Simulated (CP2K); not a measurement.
# P2Ru (Pnnm) in CP2K: reference runs, part 2 of 2

CP2K 2026.2. The steps go on from the part before.

**5. Single point, PBEsol, 14.71 Å³/atom (volume scaled by 1.02)**

Contents of p2ru_eos.inp:

```
&GLOBAL
  PROJECT p2ru_eos
  RUN_TYPE ENERGY_FORCE
  PRINT_LEVEL LOW
&END GLOBAL
&FORCE_EVAL
  METHOD QS
  STRESS_TENSOR ANALYTICAL
  &DFT
    BASIS_SET_FILE_NAME BASIS_MOLOPT_UZH
    POTENTIAL_FILE_NAME POTENTIAL_UZH
    WFN_RESTART_FILE_NAME previous-RESTART.kp
    &MGRID
      CUTOFF 450
      REL_CUTOFF 60
      NGRIDS 5
    &END MGRID
    &QS
      METHOD GPW
      EPS_DEFAULT 1.0E-10
    &END QS
    &KPOINTS
      SCHEME MONKHORST-PACK 5 5 9
      GAMMA_CENTERED T
      SYMMETRY T
      SYMMETRY_BACKEND SPGLIB
    &END KPOINTS
    &SCF
      SCF_GUESS RESTART
      EPS_SCF 1.0E-6
      MAX_SCF 100
      ADDED_MOS 24
      CHOLESKY OFF
      EPS_EIGVAL 1.0E-7
      &DIAGONALIZATION ON
        ALGORITHM STANDARD
      &END DIAGONALIZATION
      &MIXING ON
        METHOD BROYDEN_MIXING
        ALPHA 0.4
        BETA 1.5
        NBUFFER 8
      &END MIXING
      &SMEAR ON
        METHOD FERMI_DIRAC
        ELECTRONIC_TEMPERATURE [K] 580.226
      &END SMEAR
    &END SCF
    &XC
      &XC_FUNCTIONAL
        &GGA_X_PBE_SOL
        &END GGA_X_PBE_SOL
        &GGA_C_PBE_SOL
        &END GGA_C_PBE_SOL
      &END XC_FUNCTIONAL
    &END XC
    &PRINT
      &KPOINTS ON
      &END KPOINTS
      &MULLIKEN ON
      &END MULLIKEN
      &MO ON
        ENERGIES T
        OCCUPATION_NUMBERS T
        &EACH
          QS_SCF 0
        &END EACH
        ADD_LAST NUMERIC
      &END MO
    &END PRINT
  &END DFT
  &SUBSYS
    &CELL
      A 5.1507877425 0.0000000000 0.0000000000
      B 0.0000000000 5.9305176934 0.0000000000
      C 0.0000000000 0.0000000000 2.8899131369
      PERIODIC XYZ
    &END CELL
    &COORD
      SCALED
      Ru  0.5000000000 0.5000000000 0.5000000000
      Ru  0.0000000000 0.0000000000 0.0000000000
      P   0.3383000000 0.8727000000 0.5000000000
      P   0.6617000000 0.1273000000 0.5000000000
      P   0.8383000000 0.6273000000 0.0000000000
      P   0.1617000000 0.3727000000 0.0000000000
    &END COORD
    &KIND Ru
      BASIS_SET TZVP-MOLOPT-PBE-GTH-q16
      POTENTIAL GTH-PBE-q16
    &END KIND
    &KIND P
      BASIS_SET TZVP-MOLOPT-PBE-GTH-q5
      POTENTIAL GTH-PBE-q5
    &END KIND
    &PRINT
      &ATOMIC_COORDINATES ON
      &END ATOMIC_COORDINATES
      &CELL ON
      &END CELL
    &END PRINT
  &END SUBSYS
  &PRINT
    &FORCES ON
    &END FORCES
    &STRESS_TENSOR ON
    &END STRESS_TENSOR
  &END PRINT
&END FORCE_EVAL
```

On the command line:

```console
$ OMP_NUM_THREADS=1 mpirun -n 4 cp2k.psmp -i p2ru_eos.inp -o p2ru_eos.out
```

The run converged. Its results:

| Quantity | Value |
| --- | --- |
| Free energy | -5841.0145 eV |
| Pressure | -3.5 GPa |
| Largest force | 0.235 eV/Å |
| Band gap on the k mesh | 0.64 eV, indirect (least direct gap 0.97 eV) |
| Mulliken charges | Ru -0.57; P +0.29 e |

Caveat: Mulliken charges move with the basis; the potentials were made for another functional, which shifts forces and pressure; an odd mesh through Γ misses points on the zone boundary, where band edges often lie; the basis of atomic orbitals isn't converged, which shifts pressures, moduli and gaps.

**6. Single point, PBEsol, 13.85 Å³/atom (volume scaled by 0.96)**

Edit p2ru_eos.inp of step 5 so:

```diff
@@ -73,5 +73,5 @@
     &CELL
-      A 5.1507877425 0.0000000000 0.0000000000
-      B 0.0000000000 5.9305176934 0.0000000000
-      C 0.0000000000 0.0000000000 2.8899131369
+      A 5.0477442253 0.0000000000 0.0000000000
+      B 0.0000000000 5.8118753744 0.0000000000
+      C 0.0000000000 0.0000000000 2.8320992977
       PERIODIC XYZ
```

Potentials or basis: POTENTIAL_UZH Ru GTH-PBE-q16, P GTH-PBE-q5; TZVP-MOLOPT-PBE-GTH basis.

On the command line:

```console
$ OMP_NUM_THREADS=1 mpirun -n 4 cp2k.psmp -i p2ru_eos.inp -o p2ru_eos.out
```

p2ru_eos.out:

```text

 CP2K| version string:                                       CP2K version 2026.2
 CP2K| Input file name                                              p2ru_eos.inp

 GLOBAL| Force Environment number                                              1
 GLOBAL| Basis set file name                                    BASIS_MOLOPT_UZH
 GLOBAL| Potential file name                                       POTENTIAL_UZH
 GLOBAL| MM Potential file name                                     MM_POTENTIAL
 GLOBAL| Coordinate file name                                      __STD_INPUT__
 GLOBAL| Method name                                                        CP2K
 GLOBAL| Project name                                                   p2ru_eos
 GLOBAL| Run type                                                   ENERGY_FORCE
 GLOBAL| FFT library                                                       FFTW3
 GLOBAL| Diagonalization library                                       ScaLAPACK
 GLOBAL| Cholesky decomposition library                                ScaLAPACK
 GLOBAL| DGEMM library                                                      BLAS
 GLOBAL| Direct generalized diagonalization requested                          F
 GLOBAL| Matrix multiplication library                                 ScaLAPACK
 GLOBAL| Global print level                                                  LOW
 GLOBAL| Total number of message passing processes                             4
 GLOBAL| Number of threads for this process                                    1
 GLOBAL| CPU model name                                                  UNKNOWN

 CELL| Volume [angstrom^3]:                                            83.084902
 CELL| Vector a [angstrom]:       5.048     0.000     0.000   |a| =     5.047744
 CELL| Vector b [angstrom]:       0.000     5.812     0.000   |b| =     5.811875
 CELL| Vector c [angstrom]:       0.000     0.000     2.832   |c| =     2.832099
 CELL| Angle (b,c), alpha [degree]:                                    90.000000
 CELL| Angle (a,c), beta  [degree]:                                    90.000000
 CELL| Angle (a,b), gamma [degree]:                                    90.000000
 CELL| Numerically orthorhombic:                                             YES
 CELL| Periodicity                                                           XYZ

 CELL_REF| Volume [angstrom^3]:                                        83.084902
 CELL_REF| Vector a [angstrom     5.048     0.000     0.000   |a| =     5.047744
 CELL_REF| Vector b [angstrom     0.000     5.812     0.000   |b| =     5.811875
 CELL_REF| Vector c [angstrom     0.000     0.000     2.832   |c| =     2.832099
 CELL_REF| Angle (b,c), alpha [degree]:                                90.000000
 CELL_REF| Angle (a,c), beta  [degree]:                                90.000000
 CELL_REF| Angle (a,b), gamma [degree]:                                90.000000
[... 163 lines left out ...]

  Total energy:                                              -214.64992530762854
  Total energy (extrapolated to T->0):                       -214.64992429717103

 MO| EIGENVALUES AND OCCUPATION NUMBERS FOR K POINT 1
 MO|
 MO|  Index      Eigenvalue [a.u.]        Eigenvalue [eV]             Occupation
 MO|      1              -2.210890             -60.161387               2.000000
 MO|      2              -2.210890             -60.161368               2.000000
 MO|      3              -1.126485             -30.653216               2.000000
 MO|      4              -1.126484             -30.653195               2.000000
 MO|      5              -1.119383             -30.459966               2.000000
 MO|      6              -1.119379             -30.459862               2.000000
[... 770 lines left out ...]
 MO|     49               1.058342              28.798939               0.000000
 MO|     50               1.084397              29.507941               0.000000
 MO| Sum:                                                              52.000000
 MO| E(Fermi):            0.448791 a.u.         12.212223 eV

 [... the levels of further k-points ...]

 !-----------------------------------------------------------------------------!
                     Mulliken Population Analysis

 #  Atom  Element  Kind  Atomic population                           Net charge
       1     Ru       1         16.586486                             -0.586486
       2     Ru       1         16.586490                             -0.586490
       3     P        2          4.706756                              0.293244
       4     P        2          4.706757                              0.293243
       5     P        2          4.706755                              0.293245
       6     P        2          4.706757                              0.293243
 # Total charge                             52.000000                 -0.000000

 !-----------------------------------------------------------------------------!

 ENERGY| Total FORCE_EVAL ( QS ) energy [hartree]           -214.649928682869643

 FORCES| Atomic forces [hartree/bohr]
 FORCES|   Atom     x               y               z               |f|
 FORCES|      1 -1.80128114E-08  2.88613002E-09 -3.00475734E-09   1.84883663E-08
 FORCES|      2  1.13308364E-08 -1.16520551E-09  2.83916236E-09   1.17390971E-08
 FORCES|      3  9.72653455E-04 -4.78037824E-03 -3.77998477E-10   4.87832665E-03
 FORCES|      4 -9.72629653E-04  4.78037960E-03 -3.82525060E-10   4.87832324E-03
 FORCES|      5  9.72637250E-04  4.78042097E-03  7.65829380E-10   4.87836529E-03
 FORCES|      6 -9.72653715E-04 -4.78042200E-03  7.69257883E-10   4.87836958E-03
 FORCES| Sum     6.54863507E-10  2.05404719E-09  6.08968744E-10
 FORCES| Total atomic force                                       2.24026761E-09

 STRESS| Analytical stress tensor [bar]
 STRESS|                        x                   y                   z
 STRESS|      x        1.11832731202E+05  -4.63408827252E-03   8.56520749450E-04
 STRESS|      y       -4.63408827252E-03   9.49450757978E+04   4.72280766110E-04
 STRESS|      z        8.56520749450E-04   4.72280766110E-04   9.39825519499E+04
 STRESS| 1/3 Trace                                             1.00253452983E+05
 STRESS| Determinant                                           9.97903648397E+14

 STRESS| Eigenvectors and eigenvalues of the analytical stress tensor [bar]
 STRESS|                        1                   2                   3
 STRESS| Eigenvalues   9.39825519499E+04   9.49450757978E+04   1.11832731202E+05
 STRESS|      x          -0.000000047984      0.000000274407      1.000000000000
 STRESS|      y          -0.000000490669      1.000000000000     -0.000000274407
 STRESS|      z           1.000000000000      0.000000490669      0.000000047984
```

What came out:

```yaml
Free_energy: -5840.9216 eV
Pressure: 10.0 GPa
Largest_force: 0.251 eV/Å
Band_gap_on_the_k_mesh: 0.67 eV, indirect (least direct gap 1.05 eV)
Mulliken_charges: Ru -0.59; P +0.29 e
```

Caveat: Mulliken charges move with the basis; the potentials were made for another functional, which shifts forces and pressure; an odd mesh through Γ misses points on the zone boundary, where band edges often lie; the basis of atomic orbitals isn't converged, which shifts pressures, moduli and gaps.

**7. Single point, PBEsol, 15.00 Å³/atom (volume scaled by 1.04)**

Edit p2ru_eos.inp of step 6 so:

```diff
@@ -73,5 +73,5 @@
     &CELL
-      A 5.0477442253 0.0000000000 0.0000000000
-      B 0.0000000000 5.8118753744 0.0000000000
-      C 0.0000000000 0.0000000000 2.8320992977
+      A 5.1842353534 0.0000000000 0.0000000000
+      B 0.0000000000 5.9690286276 0.0000000000
+      C 0.0000000000 0.0000000000 2.9086793324
       PERIODIC XYZ
```

On the command line:

```console
$ OMP_NUM_THREADS=1 mpirun -n 4 cp2k.psmp -i p2ru_eos.inp -o p2ru_eos.out
```

The run converged. Its results:

```yaml
Free_energy: -5840.9565 eV
Pressure: -7.1 GPa
Largest_force: 0.256 eV/Å
Band_gap_on_the_k_mesh: 0.63 eV, indirect (least direct gap 0.95 eV)
Mulliken_charges: Ru -0.57; P +0.28 e
```

Caveat: Mulliken charges move with the basis; the potentials were made for another functional, which shifts forces and pressure; an odd mesh through Γ misses points on the zone boundary, where band edges often lie; the basis of atomic orbitals isn't converged, which shifts pressures, moduli and gaps.

**8. Single point, PBEsol, 13.56 Å³/atom (volume scaled by 0.94)**

Edit p2ru_eos.inp of step 7 so:

```diff
@@ -73,5 +73,5 @@
     &CELL
-      A 5.1842353534 0.0000000000 0.0000000000
-      B 0.0000000000 5.9690286276 0.0000000000
-      C 0.0000000000 0.0000000000 2.9086793324
+      A 5.0124441597 0.0000000000 0.0000000000
+      B 0.0000000000 5.7712315595 0.0000000000
+      C 0.0000000000 0.0000000000 2.8122937595
       PERIODIC XYZ
```

On the command line:

```console
$ OMP_NUM_THREADS=1 mpirun -n 4 cp2k.psmp -i p2ru_eos.inp -o p2ru_eos.out
```

It converged, with:

* Free energy: -5840.7835 eV
* Pressure: 15.7 GPa
* Largest force: 0.292 eV/Å
* Band gap on the k mesh: 0.67 eV, indirect (least direct gap 1.08 eV)
* Mulliken charges: Ru -0.59; P +0.29 e

Caveat: Mulliken charges move with the basis; the potentials were made for another functional, which shifts forces and pressure; an odd mesh through Γ misses points on the zone boundary, where band edges often lie; the basis of atomic orbitals isn't converged, which shifts pressures, moduli and gaps.

**9. Single point, PBEsol, 15.29 Å³/atom (volume scaled by 1.06)**

Edit p2ru_eos.inp of step 8 so:

```diff
@@ -73,5 +73,5 @@
     &CELL
-      A 5.0124441597 0.0000000000 0.0000000000
-      B 0.0000000000 5.7712315595 0.0000000000
-      C 0.0000000000 0.0000000000 2.8122937595
+      A 5.2172568511 0.0000000000 0.0000000000
+      B 0.0000000000 6.0070489433 0.0000000000
+      C 0.0000000000 0.0000000000 2.9272064519
       PERIODIC XYZ
```

Potentials or basis: POTENTIAL_UZH Ru GTH-PBE-q16, P GTH-PBE-q5; TZVP-MOLOPT-PBE-GTH basis.

On the command line:

```console
$ OMP_NUM_THREADS=1 mpirun -n 4 cp2k.psmp -i p2ru_eos.inp -o p2ru_eos.out
```

The run converged. Its results:

```
Free energy            : -5840.8618 eV
Pressure               : -10.3 GPa
Largest force          : 0.281 eV/Å
Band gap on the k mesh : 0.62 eV, indirect (least direct gap 0.93 eV)
Mulliken charges       : Ru -0.56; P +0.28 e
```

Caveat: Mulliken charges move with the basis; the potentials were made for another functional, which shifts forces and pressure; an odd mesh through Γ misses points on the zone boundary, where band edges often lie; the basis of atomic orbitals isn't converged, which shifts pressures, moduli and gaps.

**10. Equation of state, PBEsol**

Potentials or basis: POTENTIAL_UZH Ru GTH-PBE-q16, P GTH-PBE-q5; TZVP-MOLOPT-PBE-GTH basis.

This step only gathers the single runs of the series.

What came out:

```
Equilibrium volume                        : 14.46 Å³/atom
Bulk modulus at fixed shape and positions : 210 GPa
Pressure derivative of the bulk modulus   : 4.6
```

Energy against volume, from the lowest point:
```csv
volume (Å³/atom),energy (meV/atom)
13.559,41.31
13.847,18.29
14.136,4.86
14.424,0.00
14.713,2.81
15.001,12.48
15.290,28.27
```

Caveat: the cell was scaled at fixed shape and fractional positions, which overstates the stiffness of a crystal with free parameters, most of all of layers and chains; the potentials were made for another functional, which shifts forces and pressure; the basis of atomic orbitals isn't converged, which shifts pressures, moduli and gaps.
